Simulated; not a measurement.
# CaZnSiH2O5: what a change does to the field gradients

Base: a structure deposited in the COD whose atoms were relaxed with PBE, the cell held.

```
Ca Zn Si H O
1.0
     2.56550   -7.96400    0.00000
     2.56550    7.96400    0.00000
    -1.25562    0.00000    5.27461
Ca Zn Si H O
2 2 2 4 10
Cartesian
  4.1656 -1.1434 0.7304
  3.5378 1.1434 3.3677
  2.5559 -3.9834 -0.0152
  1.9281 3.9834 2.6221
  1.9566 -2.1923 2.7305
  2.5844 2.1923 0.0932
  0.4683 1.3261 1.1376
  -0.1595 -1.3261 3.7749
  1.1359 0.2001 2.0642
  0.5080 -0.2001 4.7015
  2.1922 -2.5240 4.3154
  2.8200 2.5240 1.6781
  2.5153 -0.7115 2.3306
  1.8875 0.7115 4.9679
  0.2604 0.6727 1.8639
  -0.3674 -0.6727 4.5012
  2.8111 -3.3094 1.8269
  2.1832 3.3094 4.4642
  -0.2801 2.2776 5.0198
  0.3477 -2.2776 2.3825
```

Atoms are numbered from 1 in the order listed; like atoms form one site, named after its first atom.

Level of theory: DFT, PBE, plane waves and PAW, scalar-relativistic, 420 eV cutoff, Γ-centred 5×5×4 k-points, Fermi–Dirac smearing 0.02 eV.

(1) Variant: equal xy, yz and zx engineering shear strains of -1 %, ions relaxed. What happens to the gradients (10²¹ V/m²)?

## Answers

(1) 

```
site  atoms  V_zz base  η base  V_zz variant  η variant
 Ca1      1      -1.66    0.82         -1.77       0.77
 Ca2      2      -1.66    0.82          1.66       0.90
 Zn3      3      -3.62    0.40         -3.40       0.44
 Zn4      4      -3.62    0.40         -3.77       0.29
 Si5      5      -1.37    0.95         -1.37       0.95
 Si6      6      -1.37    0.95         -1.39       0.91
  H8      8       2.92    0.13          2.96       0.13
 H10     10       2.41    0.14          2.38       0.14
 O11     11       5.87    0.73          6.03       0.70
 O12     12       5.87    0.73          5.82       0.75
 O15     15     -11.55    0.82        -11.64       0.82
 O17     17      -7.05    0.45         -7.13       0.47
 O18     18      -7.05    0.45         -7.06       0.47
 O20     20       4.70    0.54          4.60       0.57
```

The largest change of V_zz along a kept axis is on Zn3, from -3.62 to -3.40. The whole tensor moves most on Zn4, by 0.45 along its most changed direction. In per cent, |V_zz| changes by +7 on Ca, -6 to +4 on Zn, 0 to +2 on Si, -1 to +1 on H, -2 to +3 on O (all sites that start above 0.5, bar those whose gradient vanishes or changes sign or whose main axis turns by over 40°). On Ca2 the largest principal value lies along another axis in the second run, so the two V_zz can't be compared directly. The table leaves out 6 of the 20 sites, with |V_zz| up to 11.56; their tensors move by 0.20 at most along any direction. The statements above cover all sites. The number of symmetry-distinct sites goes from 10 to 20.

The lattice is static: at room temperature water may turn and average the couplings of its hydrogen.

Of two timed runs behind this (inputs of 20 atoms), the shorter took 1.7 min of wall time and the longer 2.3 min, on 4 threads of Intel Xeon Platinum 8259CL (Skylake/Cascade Lake). Launch command: `dft run input.yaml --threads 4 --pin off --max-ram 8192MiB --backend cpu --events-out ev --progress --plain --runs-dir out`. The hosts were shared, and the program was a development build.
